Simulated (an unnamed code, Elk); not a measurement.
# Spin–orbit splittings in TiO$_{2}$

```xyz
6
Lattice="4.5940 0.0000 0.0000 0.0000 4.5940 0.0000 0.0000 0.0000 2.9590" Properties=species:S:1:pos:R:3 pbc="T T T"
Ti    0.0000    0.0000    0.0000
Ti    2.2970    2.2970    1.4795
O     1.4058    1.4058    0.0000
O     0.8912    3.7028    1.4795
O     3.1882    3.1882    0.0000
O     3.7028    0.8912    1.4795
```

Atoms are numbered in the order listed.

The geometry is COD entry 9007432, unchecked; take it as a test cell.

Levels of theory: DFT, PBE, all-electron APW+lo, Dirac cores, scalar-relativistic bands (Elk 11.2.3 with local patches); DFT, PBE, all-electron APW+lo, Dirac cores, scalar-relativistic bands with second-variational spin-orbit coupling (Elk 11.2.3 with local patches).

Sampling and basis: a Γ-centred 5×5×8 k mesh, Fermi–Dirac smearing of 0.0544 eV, R·Kmax = 7.5 on the mean sphere radius, lmax = 10, no spin polarisation; the unnamed code's LAPW agrees with Elk's plain run of this crystal within 0.15 eV in the gap (where the two part, Elk's levels and gaps are left out).

Levels between -4 and 3 eV, each run counted from its own valence-band top. Scalar levels are listed once for both spins; with the coupling every spinor state is counted. Levels near the edges of the range can cross them.

Q: At Γ (0.000, 0.000, 0.000) the scalar-relativistic levels are -3.85 (×2), -2.54 (×2), -1.97, -0.69, -0.43 (×2), 0.00, 1.92, 2.26, 2.46, 2.53 (×2). What are they with spin–orbit coupling?

A: -3.85 (×4), -2.54 (×4), -1.97 (×2), -0.70 (×2), -0.44 (×2), -0.41 (×2), 0.00 (×2), 1.92 (×2), 2.26 (×2), 2.46 (×2), 2.53 (×2), 2.54 (×2).

Q: Without the coupling the gap is 1.92 eV, direct at Γ. And with it?

A: 1.92 eV, direct at Γ.

Wall time of the runs with 6 atoms in the input: unnamed code, 57 s on 2 threads of Intel Xeon Platinum 8488C (Sapphire Rapids). The hosts were shared, and the unnamed code was a development build.
